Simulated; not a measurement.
## InRh: the effect of functional

Crystal: InRh.

```
In Rh
1.0
     3.15281    0.00000    0.00000
     0.00000    3.15281    0.00000
     0.00000    0.00000    3.15281
In Rh
1 1
Direct
  0.50000 0.50000 0.50000
  0.00000 0.00000 0.00000
```

The cell isn't the ideal one: volume scaled by 0.96.

Alike in all runs:

```yaml
Program: an electronic-structure code
Task: single point
Potentials_or_basis: built-in PAW
k_mesh: 8 × 8 × 8
Occupations: fermi-dirac, width 0.05 eV
Spin: no spin polarisation
```

```tsv
functional	cutoff	pressure (GPa)
LDA	420 eV (not typed: the program's choice for these potentials)	?
PBEsol	420 eV (not typed: the program's choice for these potentials)	6.5
r2SCAN	500 eV (not typed: the program's choice for these potentials)	9.3
```

**Question.** What does the run with functional LDA give?

**Answer.** Pressure 1.4 GPa.

Caveats: the PAW data sets come from PBE, with cores solved anew for the run's functional, which leaves a small shift of forces and pressure.

Wall times with 2 atoms in the input: PBEsol single point, 3.9 s; LDA single point, 4 s; r2SCAN single point, 7.4 s. They ran on 2 threads of Intel Xeon at 2.5 GHz (Skylake/Cascade Lake). Each time covers all that its run computed. The hosts were shared, and the program was a development build.
